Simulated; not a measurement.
Runs of the program on GaP. Symmetry: P6_3mc, No. 186, hexagonal system. The conventional cell has a = 3.842 Å, b = 3.842 Å, c = 6.333 Å, α = 90.00°, β = 90.00°, γ = 120.00°. Around Ga (site symmetry 3m) lie 4 P at 2.36 to 2.37 Å. Around P (site symmetry 3m) lie 4 Ga at 2.36 to 2.37 Å. Measurements of this composition are mostly on another form, of space group No. 216.

```csv
task,level,potentials or basis,spin,k mesh,cutoff (eV),smearing,basis error allowed,gap on the mesh (eV),pressure (GPa)
single point,PBE,"all-electron LAPW, scalar-relativistic",off,8 × 8 × 4,254,gaussian 0.016 eV,0.002 eV/atom,1.37,2.5
Born charges and dielectric tensor,PBEsol,all-electron PAW datasets made for the crystal,off,8 × 8 × 4,270,fixed,-,1.28,-
band structure,PBEsol,"all-electron LAPW, relativistic spinors","SOC, no magnetisation",6 × 6 × 3,255,fermi-dirac 0.05 eV,0.002 eV/atom,(a),-0.6
single point,PBE,"all-electron LAPW, scalar-relativistic",off,6 × 6 × 3,241,fermi-dirac 0.04 eV,0.003 eV/atom,1.37,2.5
single point,PBE,"all-electron LAPW, scalar-relativistic",off,8 × 8 × 4,254,gaussian 0.022 eV,0.002 eV/atom,1.37,2.5
```

Alike in all rows: cell as given.

Question: Estimate the missing entries.

Answer: (a) 1.24.

Caveats: the program warned that the printed levels may be off, so bands, gaps and densities of states are rough (some runs); an odd mesh through Γ misses points on the zone boundary, where band edges often lie (some runs).

A k mesh can miss the band edges, and rows without SOC leave out spin-orbit coupling on Ga.

The runs don't all hold the same shells in valence.

Run times: 5 timed runs behind this (inputs of 4 atoms) took 8.6 s to 1.9 min of wall time each (median 19 s), on 2 threads of Intel Xeon at 2.7 GHz. Of these: PBE single point (3 runs), 8.6 to 19 s each; PBEsol band structure with spin-orbit coupling, 1.7 min. Launch command: `dft run input.yaml --threads 2 --pin off --max-ram 6144MiB --backend cpu --events-out ev --progress --plain --runs-dir out`. This isn't a like-for-like benchmark. The hosts were shared with other jobs. The program was a development build.
